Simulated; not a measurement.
A run of the program is set up as follows.

File input.yaml:

```yaml
crystal:
  lattice:
    - [3.067, 0.0, 0.0]
    - [0.0, 3.067, 0.0]
    - [0.0, 0.0, 3.067]
  atoms:
    - { symbol: Ru, position: [0.0, 0.0, 0.0] }
    - { symbol: Ti, position: [0.5, 0.5, 0.5] }
hamiltonian:
  xc: lda
  pseudopotentials: { kind: paw }
kpoints:
  mp_grid: { grid: [9, 9, 9] }
scf:
  occupations: { method: fermi_dirac, width: 0.05 }
output:
  forces: true
  stress: true
  eigenvalues: true
  write_density: true
  write_potential: true
  elf: true
  volumetric_format: npy
relax:
  f_tol: 0.01
  max_steps: 40
  cell: { stress_tol: 0.05 }
```

Potentials or basis: built-in PAW.

The run is started by

```bash
$ dft run input.yaml --threads 2 --pin off --max-ram 5632MiB --backend cpu --events-out ev --progress --plain --runs-dir out
```

Question: What does it give for the relaxed cell?

Answer: a = 3.022 Å, b = 3.022 Å, c = 3.022 Å, α = 90.00°, β = 90.00°, γ = 90.00°.

Question: Estimate the space group after relaxing (to 0.05 Å).

Answer: Pm-3m (No. 221).

Question: Predict the relaxed volume.

Answer: 13.80 Å³/atom.

Question: Predict the band gap on the k mesh.

Answer: None (metal or under the smearing width).

The path:
```csv
step,energy change (eV),largest force (eV/Å),volume (Å³)
1,0.0000,0.0000,28.85
2,-0.0068,0.0000,26.54
3,-0.0408,0.0000,27.68
4,-0.0409,0.0000,27.61
5,-0.0407,0.0000,27.61
```

Caveat: the plane-wave basis is chosen anew once the cell has moved, so the energies of steps on either side of that aren't comparable; the PAW data sets come from PBE, with cores solved anew for the run's functional, which leaves a small shift of forces and pressure. LDA usually gives volumes a few per cent too small.

The LDA cell relaxation behind this (2 atoms in its input) needed 11 s of wall time on 2 threads of Intel Xeon at 2.5 GHz (Skylake/Cascade Lake), with a peak memory of 0.34 GiB. The host was shared, and the program was a development build.
